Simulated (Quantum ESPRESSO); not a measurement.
**ZnSe (Stilleite): zone-centre phonons**

Which modes does ZnSe (Stilleite) have at the zone centre?

Calculated with Quantum ESPRESSO 7.5; DFT LDA, scalar-relativistic, plane waves, PseudoDojo norm-conserving pseudopotentials.

Experimental background.

“Phonon-based partition of (ZnSe-like) semiconductor mixed crystals on approach to their pressure-induced structural transition” (2020, arxiv:2008.07187) quotes from earlier work for ZnSe, zincblende (pure ZnSe, earlier work): Raman mode (TO) about 207 cm⁻¹ [Literature Raman frequency quoted as a normalising parameter in the cross-section model].

## Step 1: Starting point

It takes space group F-43m (No. 216, cubic). Conventional cell: a = 5.668 Å, b = 5.668 Å, c = 5.668 Å, α = 90.00°, β = 90.00°, γ = 90.00°. Nearest to Zn lie 4 Se at 2.45 Å. Se has 4 Zn at 2.45 Å nearest. Farther neighbours and most contacts between anions are not listed.

## Step 2: A probe with smearing

A cheap run with smearing and empty bands tells whether the crystal has a gap, which decides between fixed occupations and smearing later on.

probe.in reads:

```
&control
   calculation = 'scf'
   prefix = 'x'
   outdir = './tmp'
   pseudo_dir = './pseudo'
   tprnfor = .true.
   tstress = .true.
   verbosity = 'high'
/
&system
   ibrav = 2
   celldm(1) = 10.71021178
   nat = 2
   ntyp = 2
   ecutwfc = 95.0
   occupations = 'smearing'
   smearing = 'gaussian'
   degauss = 0.01
/
&electrons
   conv_thr = 1.0d-07
   mixing_beta = 0.7
   electron_maxstep = 100
/
ATOMIC_SPECIES
 Zn     65.3800  Zn.upf
 Se     78.9710  Se.upf
ATOMIC_POSITIONS crystal
 Zn     0.000000000   0.000000000   0.000000000
 Se     0.250000000   0.250000000   0.250000000
K_POINTS automatic
 6 6 6 0 0 0
```

Launch:

```sh
OMP_NUM_THREADS=1 mpirun -n 4 pw.x -nk 4 -in probe.in > probe.out
```

The program printed:

```text
[banners, grids, parts of the stress and lines that vanish by symmetry left out]
Program PWSCF v.7.5
     bravais-lattice index     =            2
     lattice parameter (alat)  =      10.7102  a.u.
[...]
kinetic-energy cutoff     =      95.0000  Ry
     charge density cutoff     =     380.0000  Ry
     scf convergence threshold =      1.0E-07
[...]
Exchange-correlation= SLA  PW   NOGX NOGC
                           (   1   4   0   0   0   0   0)
[...]
24 Sym. Ops. (no inversion) found
[...]
(     0          1          0      )
                  (     0          0          1      )
[...]
(  0.0000000  1.0000000  0.0000000 )
                  (  0.0000000  0.0000000  1.0000000 )
[...]
(     1          0         -1      )
                  (     0          0         -1      )
[...]
(  0.0000000  1.0000000  0.0000000 )
[...]
(    -1          0          1      )
                  (    -1          0          0      )
[...]
(  0.0000000  0.0000000  1.0000000 )
                  (  0.0000000 -1.0000000  0.0000000 )
[...]
number of k points=    16  Gaussian smearing, width (Ry)=  0.0100
[...]
End of self-consistent calculation
[...]
the Fermi energy is     8.5931 ev
!    total energy              =    -660.30156404 Ry
[...]
convergence has been achieved in   7 iterations
[...]
atom    1 type  1   force =     0.00000000    0.00000000    0.00000000
     atom    2 type  2   force =     0.00000000    0.00000000    0.00000000
[...]
Total force =     0.000000     Total SCF correction =     0.000000
[...]
total   stress  (Ry/bohr**3)                   (kbar)     P=      -35.04
[...]
XML data file, charge density, pseudopotentials, collected wavefunctions

   JOB DONE.
```

It took 6.9 s on 4 MPI ranks of Arm Neoverse V1, shared host.

Read from the output:

```
volume per atom   : 22.76 Å³
pressure          : -3.504 GPa
gap on the k-mesh : 1.028 eV
```

A gap of 1.0 eV opens on this mesh, so the crystal is taken as an insulator; the start stands at -3.5 GPa.

## Step 3: Relaxation

The relaxation runs at a cutoff a fifth above that of the response, since stress converges more slowly with the basis than frequencies do. Forces and stress are brought to rest with tight thresholds.

relax.in reads:

```
&control
   calculation = 'vc-relax'
   prefix = 'x'
   outdir = './tmp'
   pseudo_dir = './pseudo'
   tprnfor = .true.
   tstress = .true.
   forc_conv_thr = 2.0d-05
   etot_conv_thr = 1.0d-07
   nstep = 40
/
&system
   ibrav = 2
   celldm(1) = 10.71021178
   nat = 2
   ntyp = 2
   ecutwfc = 114
   occupations = 'fixed'
   nbnd = 20
/
&electrons
   conv_thr = 1.0d-11
   mixing_beta = 0.7
   electron_maxstep = 100
/
&ions
/
&cell
   press_conv_thr = 0.2
/
ATOMIC_SPECIES
 Zn     65.3800  Zn.upf
 Se     78.9710  Se.upf
ATOMIC_POSITIONS crystal
 Zn     0.000000000   0.000000000   0.000000000
 Se     0.250000000   0.250000000   0.250000000
K_POINTS automatic
 8 8 8 0 0 0
```

Launch:

```sh
OMP_NUM_THREADS=1 mpirun -n 4 pw.x -nk 4 -in relax.in > relax.out
```

The program printed:

```text
[banners, grids, parts of the stress and lines that vanish by symmetry left out]
[banner, memory and clock lines left out]
Program PWSCF v.7.5

[...]
kinetic-energy cutoff     =     114.0000  Ry
     charge density cutoff     =     456.0000  Ry
     scf convergence threshold =      1.0E-11
[...]
energy convergence thresh.=      1.0E-07
     force convergence thresh. =      2.0E-05
     press convergence thresh. =      2.0E-01
     Exchange-correlation= SLA  PW   NOGX NOGC
                           (   1   4   0   0   0   0   0)
[...]
24 Sym. Ops. (no inversion) found
[...]
number of k points=    29
[...]
End of self-consistent calculation
[...]
highest occupied, lowest unoccupied level (ev):     8.0662    9.0962
!    total energy              =    -660.30205171 Ry
[...]
convergence has been achieved in  10 iterations
[...]
atom    1 type  1   force =     0.00000000   -0.00000000   -0.00000000
     atom    2 type  2   force =    -0.00000000    0.00000000    0.00000000
     Total force =     0.000000     Total SCF correction =     0.000000
[...]
total   stress  (Ry/bohr**3)                   (kbar)     P=      -35.06
[...]
number of bfgs steps    =   0
[...]
CELL_PARAMETERS (alat= 10.71021178)
[...]
ATOMIC_POSITIONS (crystal)
Zn              -0.0000000000       -0.0000000000        0.0000000000
Se               0.2500000000        0.2500000000        0.2500000000
[...]
New effective cutoffs (rho, wfc):  461.15  115.35
[...]
End of self-consistent calculation
[...]
highest occupied, lowest unoccupied level (ev):     8.3431    9.4449
!    total energy              =    -660.30315788 Ry
[...]
convergence has been achieved in   6 iterations
[...]
atom    1 type  1   force =    -0.00000000    0.00000000    0.00000000
     atom    2 type  2   force =    -0.00000000   -0.00000000    0.00000000
     Total force =     0.000000     Total SCF correction =     0.000000
[...]
total   stress  (Ry/bohr**3)                   (kbar)     P=      -24.40
[...]
number of bfgs steps    =   1
[...]
CELL_PARAMETERS (alat= 10.71021178)
[...]
ATOMIC_POSITIONS (crystal)
Zn               0.0000000000        0.0000000000       -0.0000000000
Se               0.2500000000        0.2500000000        0.2500000000
[...]
New effective cutoffs (rho, wfc):  469.55  117.46
[...]
End of self-consistent calculation
[...]
highest occupied, lowest unoccupied level (ev):     8.7724    9.9848
!    total energy              =    -660.30401543 Ry
[...]
convergence has been achieved in  10 iterations
[...]
atom    1 type  1   force =    -0.00000000   -0.00000000   -0.00000000
     atom    2 type  2   force =     0.00000000    0.00000000    0.00000000
     Total force =     0.000000     Total SCF correction =     0.000000
[...]
total   stress  (Ry/bohr**3)                   (kbar)     P=       -6.43
[...]
number of bfgs steps    =   2
[...]
CELL_PARAMETERS (alat= 10.71021178)
[...]
ATOMIC_POSITIONS (crystal)
[...]
New effective cutoffs (rho, wfc):  472.54  118.20
[...]
End of self-consistent calculation
[...]
highest occupied, lowest unoccupied level (ev):     8.9262   10.1781
!    total energy              =    -660.30407256 Ry
[...]
convergence has been achieved in   8 iterations
[...]
atom    1 type  1   force =     0.00000000    0.00000000    0.00000000
     atom    2 type  2   force =     0.00000000    0.00000000    0.00000000
     Total force =     0.000000     Total SCF correction =     0.000000
[...]
total   stress  (Ry/bohr**3)                   (kbar)     P=        0.44
[...]
number of bfgs steps    =   3
[...]
CELL_PARAMETERS (alat= 10.71021178)
[...]
ATOMIC_POSITIONS (crystal)
[...]
New effective cutoffs (rho, wfc):  472.35  118.15
[...]
End of self-consistent calculation
[...]
highest occupied, lowest unoccupied level (ev):     8.9163   10.1657
!    total energy              =    -660.30407282 Ry
[...]
convergence has been achieved in   6 iterations
[...]
atom    1 type  1   force =     0.00000000    0.00000000   -0.00000000
     atom    2 type  2   force =    -0.00000000   -0.00000000   -0.00000000
     Total force =     0.000000     Total SCF correction =     0.000000
[...]
total   stress  (Ry/bohr**3)                   (kbar)     P=       -0.01
[...]
number of bfgs steps    =   4
[...]
small trust_radius: resetting bfgs history
[...]
CELL_PARAMETERS (alat= 10.71021178)
[...]
ATOMIC_POSITIONS (crystal)
[...]
New effective cutoffs (rho, wfc):  472.35  118.15
[...]
End of self-consistent calculation
[...]
highest occupied, lowest unoccupied level (ev):     8.9164   10.1657
!    total energy              =    -660.30407282 Ry
[...]
convergence has been achieved in   2 iterations
[...]
atom    1 type  1   force =    -0.00000000   -0.00000000   -0.00000000
     atom    2 type  2   force =     0.00000000    0.00000000   -0.00000000
     Total force =     0.000000     Total SCF correction =     0.000000
[...]
total   stress  (Ry/bohr**3)                   (kbar)     P=       -0.00
[...]
bfgs converged in   6 scf cycles and   5 bfgs steps
[...]
End of BFGS Geometry Optimization
     Final enthalpy           =    -660.3040728186 Ry
     File ./tmp/x.bfgs deleted, as requested
[...]
CELL_PARAMETERS (alat= 10.71021178)
[...]
ATOMIC_POSITIONS (crystal)
Zn              -0.0000000000        0.0000000000       -0.0000000000
Se               0.2500000000        0.2500000000        0.2500000000
[...]
Final scf calculation at the relaxed structure.
[...]
kinetic-energy cutoff     =     114.0000  Ry
     charge density cutoff     =     456.0000  Ry
     scf convergence threshold =      1.0E-13
[...]
press convergence thresh. =      2.0E-01
     Exchange-correlation= SLA  PW   NOGX NOGC
                           (   1   4   0   0   0   0   0)
[...]
24 Sym. Ops. (no inversion) found
[...]
number of k points=    29
[...]
End of self-consistent calculation
[...]
highest occupied, lowest unoccupied level (ev):     8.9164   10.1658
!    total energy              =    -660.30406538 Ry
[...]
convergence has been achieved in  12 iterations
[...]
atom    1 type  1   force =    -0.00000000   -0.00000000   -0.00000000
     atom    2 type  2   force =     0.00000000    0.00000000    0.00000000
     Total force =     0.000000     Total SCF correction =     0.000000
[...]
total   stress  (Ry/bohr**3)                   (kbar)     P=       -0.02
[...]
XML data file, charge density, pseudopotentials, collected wavefunctions
```

It took 2.3 min on 4 MPI ranks.

The steps of the relaxation:

```
step  energy less that of the first step (eV)  largest force (eV/Å)  pressure (GPa)  volume (Å³)
   1                                   0.0000                0.0000           -3.51        45.51
   2                                  -0.0150                0.0000           -2.44        44.70
   3                                  -0.0267                0.0000           -0.64        43.51
   4                                  -0.0275                0.0000            0.04        43.10
   5                                  -0.0275                0.0000            0.00        43.12
   6                                  -0.0275                0.0000            0.00        43.12
   7                                  -0.0274                0.0000            0.00        43.12
```

```
conventional cell, symmetrised  before  after  change
                         a (Å)   5.668  5.567  -1.8 %
                         b (Å)   5.668  5.567  -1.8 %
                         c (Å)   5.668  5.567  -1.8 %
              volume (Å³/atom)   22.76  21.56  -5.3 %
```

Final coordinates:

```
CELL_PARAMETERS angstrom
-2.78331 0.00000 2.78331
0.00000 2.78331 2.78331
-2.78331 2.78331 0.00000
ATOMIC_POSITIONS crystal
Zn 0.00000 0.00000 0.00000
Se 0.25000 0.25000 0.25000
```

The last row of the table of steps is pw.x's closing run on a basis chosen anew for the final cell, so its energy can jump.

Read from the output:

```yaml
volume_per_atom: 21.56 Å³
pressure: -0.002 GPa
gap_on_the_k_mesh: 1.249 eV
```

The volume changes by -5.3 % from the cell with which this run began.

## Step 4: Self-consistent run for the response

The response is built on this ground state, so it is converged far tighter than an energy would need. With a gap, occupations are fixed, which also allows the response to an electric field.

scf.in reads:

```
&control
   calculation = 'scf'
   prefix = 'x'
   outdir = './tmp'
   pseudo_dir = './pseudo'
   tprnfor = .true.
   tstress = .true.
/
&system
   ibrav = 2
   celldm(1) = 10.51940265
   nat = 2
   ntyp = 2
   ecutwfc = 95.0
   occupations = 'fixed'
   nbnd = 20
/
&electrons
   conv_thr = 1.0d-12
   mixing_beta = 0.7
   electron_maxstep = 100
/
ATOMIC_SPECIES
 Zn     65.3800  Zn.upf
 Se     78.9710  Se.upf
ATOMIC_POSITIONS crystal
 Zn     0.000000000   0.000000000   0.000000000
 Se     0.250000000   0.250000000   0.250000000
K_POINTS automatic
 8 8 8 0 0 0
```

Launch:

```sh
OMP_NUM_THREADS=1 mpirun -n 4 pw.x -nk 4 -in scf.in > scf.out
```

The program printed:

```text
[banners, grids, parts of the stress and lines that vanish by symmetry left out]
[banner, memory and clock lines left out]
Program PWSCF v.7.5

[...]
kinetic-energy cutoff     =      95.0000  Ry
     charge density cutoff     =     380.0000  Ry
     scf convergence threshold =      1.0E-12
[...]
Exchange-correlation= SLA  PW   NOGX NOGC
                           (   1   4   0   0   0   0   0)
[...]
24 Sym. Ops. (no inversion) found
[...]
number of k points=    29
[...]
End of self-consistent calculation
[...]
highest occupied, lowest unoccupied level (ev):     8.9164   10.1658
!    total energy              =    -660.30402769 Ry
[...]
convergence has been achieved in  11 iterations
[...]
atom    1 type  1   force =     0.00000000    0.00000000    0.00000000
     atom    2 type  2   force =    -0.00000000    0.00000000   -0.00000000
     Total force =     0.000000     Total SCF correction =     0.000000
[...]
total   stress  (Ry/bohr**3)                   (kbar)     P=       -0.02
[...]
XML data file, charge density, pseudopotentials, collected wavefunctions
```

It took 16 s on 4 MPI ranks.

The cell stands at -0.002 GPa, close enough for phonons.

(Part 1 of 4 ends here.)

[Host names and launcher messages were left out of these logs when they were recorded.]

[Logs are printed without paths, hosts, clocks, repeated set-up lines and the standing remarks that a program may print on its own settings, such as how far it seeks lower states.]

[Hosts, paths, dates, database ids (printed as entryN), source tags and the programs' standing remarks are cut or masked in the printed files.]
